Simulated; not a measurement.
**Gradients and hyperfine constants around a point defect in KCl with a Cl vacancy**

Defect: a Cl vacancy, neutral cell, 53 atoms; a supercell of KCl (rock salt type, Fm-3m) built from a structure deposited in the COD, with the ions relaxed around the defect (PBE).

```yaml
crystal:
  lattice:
    - [0.00000, 9.43941, 9.43941]
    - [9.43941, 0.00000, 9.43941]
    - [9.43941, 9.43941, 0.00000]
  atoms:
    - { symbol: K, position: [0.00000, 0.00000, 0.00000] }
    - { symbol: K, position: [0.00000, 0.00000, 0.33333] }
    - { symbol: K, position: [0.00000, 0.00000, 0.66667] }
    - { symbol: K, position: [0.00000, 0.33333, 0.00000] }
    - { symbol: K, position: [0.00000, 0.33333, 0.33333] }
    - { symbol: K, position: [0.00000, 0.33333, 0.66667] }
    - { symbol: K, position: [0.00000, 0.66667, 0.00000] }
    - { symbol: K, position: [0.00000, 0.66667, 0.33333] }
    - { symbol: K, position: [0.00000, 0.66667, 0.66667] }
    - { symbol: K, position: [0.33333, 0.00000, 0.00000] }
    - { symbol: K, position: [0.33333, 0.00000, 0.33333] }
    - { symbol: K, position: [0.33333, 0.00000, 0.66667] }
    - { symbol: K, position: [0.33333, 0.33333, 0.00000] }
    - { symbol: K, position: [0.33333, 0.33333, 0.33333] }
    - { symbol: K, position: [0.33333, 0.33333, 0.66667] }
    - { symbol: K, position: [0.33333, 0.66667, 0.00000] }
    - { symbol: K, position: [0.33333, 0.66667, 0.33333] }
    - { symbol: K, position: [0.33333, 0.66667, 0.66667] }
    - { symbol: K, position: [0.66667, 0.00000, 0.00000] }
    - { symbol: K, position: [0.66667, 0.00000, 0.33333] }
    - { symbol: K, position: [0.66667, 0.00000, 0.66667] }
    - { symbol: K, position: [0.66667, 0.33333, 0.00000] }
    - { symbol: K, position: [0.66667, 0.33333, 0.33333] }
    - { symbol: K, position: [0.66667, 0.33333, 0.66667] }
    - { symbol: K, position: [0.66667, 0.66667, 0.00000] }
    - { symbol: K, position: [0.66667, 0.66667, 0.33333] }
    - { symbol: K, position: [0.66667, 0.66667, 0.66667] }
    - { symbol: Cl, position: [0.16667, 0.16667, 0.50000] }
    - { symbol: Cl, position: [0.16667, 0.16667, 0.83333] }
    - { symbol: Cl, position: [0.16667, 0.50000, 0.16667] }
    - { symbol: Cl, position: [0.16667, 0.50000, 0.50000] }
    - { symbol: Cl, position: [0.16667, 0.50000, 0.83333] }
    - { symbol: Cl, position: [0.16667, 0.83333, 0.16667] }
    - { symbol: Cl, position: [0.16667, 0.83333, 0.50000] }
    - { symbol: Cl, position: [0.16667, 0.83333, 0.83333] }
    - { symbol: Cl, position: [0.50000, 0.16667, 0.16667] }
    - { symbol: Cl, position: [0.50000, 0.16667, 0.50000] }
    - { symbol: Cl, position: [0.50000, 0.16667, 0.83333] }
    - { symbol: Cl, position: [0.50000, 0.50000, 0.16667] }
    - { symbol: Cl, position: [0.50000, 0.50000, 0.50000] }
    - { symbol: Cl, position: [0.50000, 0.50000, 0.83333] }
    - { symbol: Cl, position: [0.50000, 0.83333, 0.16667] }
    - { symbol: Cl, position: [0.50000, 0.83333, 0.50000] }
    - { symbol: Cl, position: [0.50000, 0.83333, 0.83333] }
    - { symbol: Cl, position: [0.83333, 0.16667, 0.16667] }
    - { symbol: Cl, position: [0.83333, 0.16667, 0.50000] }
    - { symbol: Cl, position: [0.83333, 0.16667, 0.83333] }
    - { symbol: Cl, position: [0.83333, 0.50000, 0.16667] }
    - { symbol: Cl, position: [0.83333, 0.50000, 0.50000] }
    - { symbol: Cl, position: [0.83333, 0.50000, 0.83333] }
    - { symbol: Cl, position: [0.83333, 0.83333, 0.16667] }
    - { symbol: Cl, position: [0.83333, 0.83333, 0.50000] }
    - { symbol: Cl, position: [0.83333, 0.83333, 0.83333] }
```

Sites (sets of like atoms) are named by element and the number of their first atom in this list.

The vacancy sits at fractional position (0.1667, 0.1667, 0.1667).

Level of theory: DFT, PBE, plane waves and PAW, scalar-relativistic, collinear spin, 420 eV cutoff, Γ-centred 2×2×2 k-points, Fermi–Dirac smearing 0.01 eV. Start moments as typed (μB): 0 0.5 0 0.5 0.5 0 0 0 0 0.5 0.5 0 0.5 0 0 0 0 0 0 0 0 0 0 0 0 0 0 0 0 0 0 0 0 0 0 0 0 0 0 0 0 0 0 0 0 0 0 0 0 0 0 0 0 by atom.

V_zz is the principal component of the electric field gradient with the largest magnitude, η = (V_xx − V_yy)/V_zz and C_Q = eQV_zz/h.

Moments used: Q(39K) = 60.30 mb; Q(35Cl) = -81.12 mb.

A_iso = (2μ₀/3) g_e μB g_N μN ρ_s(0)/(2S h), the Fermi-contact part, from the all-electron spin density at the nucleus; none is given for heavy atoms that carry spin.

(1) What gradients do the nuclei at and around the defect feel?

Results:

(1) The cell carries 1 unpaired electron (S = 1/2).

| site | atoms alike | distance (Å) | V_zz (10²¹ V/m²) | η | C_Q (MHz) | m (μB) | A_iso (MHz) |
| --- | --- | --- | --- | --- | --- | --- | --- |
| K2 | 6 | 3.15 | 0.73 | 0.00 | 1.07 | 0.02 | 21.4 (39K) |
| Cl28 | 12 | 4.45 | 0.14 | 0.13 | -0.281 | 0.00 | 8.7 (35Cl) |
| K1 | 8 | 5.45 | -0.017 | 0.00 | -0.025 | 0.00 | 0.6 (39K) |
| Cl41 | 6 | 6.29 | 0.039 | 0.00 | -0.077 | 0.00 | 2.0 (35Cl) |
| K6 | 12 | 7.04 | -0.006 | 0.54 | -0.009 | 0.00 | 0.6 (39K) |
| Cl31 | 8 | 7.71 | <0.005 | – | ≈0 | 0.00 | 0.8 (35Cl) |
| K27 | 1 | 9.44 | 0.00 | – | 0 | 0.00 | 0.4 (39K) |

In the pure host every site is cubic and has no gradient, so all of these come from the defect and its images; values under about 0.05 can also be noise of the relaxation.

The defect repeats with the cell of 53 atoms, so it feels its images. K6, Cl31 and K27 lie about as near to a second image as to the first, so V_zz and η there (zeros too) aren't those beside a lone defect. The relaxation keeps the symmetry of the vacancy's site, so distortions that break it, Jahn–Teller ones too, aren't explored. With a gap of 0.4 eV on this mesh, small gradients can still move by 0.1 × 10²¹ V/m² or more as the k-mesh gets denser. Semilocal functionals spread defect spins too far and underestimate core polarisation.

Time and hardware: a run of the calculation behind this (53 atoms in its input) took 2.4 min (wall time) on 4 threads of Arm Neoverse V2, with a peak memory of 8.2 GiB. Command: `dft run input.yaml --threads 4 --pin off --max-ram 10240MiB --backend cpu --events-out ev --progress --plain --runs-dir out`. The machine was shared, so the time is rough. The program was a development build.
